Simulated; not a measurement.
# Al2O3: the cost of one run

Method: DFT r2SCAN, scalar-relativistic, plane waves, PAW.

1 further run of the same task is left out (set aside as unsound or not needed). Runs told in other sessions of the task aren't counted.

## (1) The starting structure

The structure is trigonal, space group R-3 (No. 148). The conventional cell has a = 4.802 Å, b = 4.802 Å, c = 13.405 Å, α = 90.00°, β = 90.00°, γ = 120.00°. Al (site symmetry -3) has 6 O at 1.91 Å in its first shell of neighbours. Al (site symmetry -3) is surrounded by 6 O at 1.92 Å. Al (site symmetry 3) is surrounded by 6 O at 1.83 to 2.00 Å. Around O (site symmetry 1) lie 4 Al at 1.83 to 2.00 Å.

Coordinates:

```cif
data_structure
_symmetry_space_group_name_H-M 'R-3:H'
_symmetry_Int_Tables_number 148
_cell_length_a 4.8018
_cell_length_b 4.8018
_cell_length_c 13.4053
_cell_angle_alpha 90.000
_cell_angle_beta 90.000
_cell_angle_gamma 120.000
_cell_volume 267.69
loop_
_atom_site_label
_atom_site_type_symbol
_atom_site_symmetry_multiplicity
_atom_site_Wyckoff_symbol
_atom_site_fract_x
_atom_site_fract_y
_atom_site_fract_z
_atom_site_occupancy
Al1 Al 3 a 0.00000 0.00000 0.00000 1
Al2 Al 3 b 0.33333 0.66667 0.16667 1
Al3 Al 6 c 0.00000 0.00000 0.30675 1
O1 O 18 f 0.02092 0.65477 0.25849 1
```

It goes back to an entry of the Materials Project, which need not be the stable form.

This cell was relaxed beforehand with the same method: volume 8.92 Å³/atom, gap on the mesh 6.90 eV.

## (2) Zero of energy

Reference values: F = -5589.8397 eV; pressure 0.01 GPa; largest force 0.002 eV/Å; gap on the mesh 6.90 eV. It was computed beforehand with the settings of the runs below.

## (3) Next: a sublattice displacement scan

Every O atom is moved by x along the Cartesian unit vector (0.934, -0.048, -0.354); the cell and all other atoms stay fixed. Forces below are components along that vector, summed over the moved atoms.

## (4) At x = -0.500 Å

Input file input.yaml:

```yaml
crystal:
  lattice:
    - [2.4009231773, 1.3861736427, 4.4684474776]
    - [-2.4009231773, 1.3861736427, 4.4684474776]
    - [0.0, -2.7723472854, 4.4684474776]
  atoms:
    - { symbol: Al, position: [0.0, 0.0, 0.0] }
    - { symbol: Al, position: [0.5, 0.5, 0.5] }
    - { symbol: Al, position: [0.6932529985, 0.6932529985, 0.6932529985] }
    - { symbol: Al, position: [0.3067470015, 0.3067470015, 0.3067470015] }
    - { symbol: O, position: [0.315068486, 0.2209791367, 0.7280654835] }
    - { symbol: O, position: [0.811132938, 0.3927322021, 0.6111969391] }
    - { symbol: O, position: [0.1981999416, 0.7170435887, 0.8998185489] }
    - { symbol: O, position: [0.6393798726, 0.5096007465, 0.1151324871] }
    - { symbol: O, position: [0.0264468762, 0.8339121331, 0.4037540969] }
    - { symbol: O, position: [0.5225113282, 1.0056651985, 0.2868855525] }
basis:
  ecutwfc: 500
kpoints:
  mp_grid: { grid: [6, 6, 6] }
hamiltonian:
  xc: r2scan
scf:
  occupations: { method: gaussian, width: 0.05 }
output:
  forces: true
  stress: true
  eigenvalues: true
```

The run is started by

```sh
> dft run input.yaml --threads 2 --pin off --max-ram 5120MiB --backend cpu --events-out ev --progress --plain --runs-dir out
```

What time and memory should one allow on 2 threads of Arm Neoverse V1, shared host?

About 46 s, with a peak of 0.72 GiB.
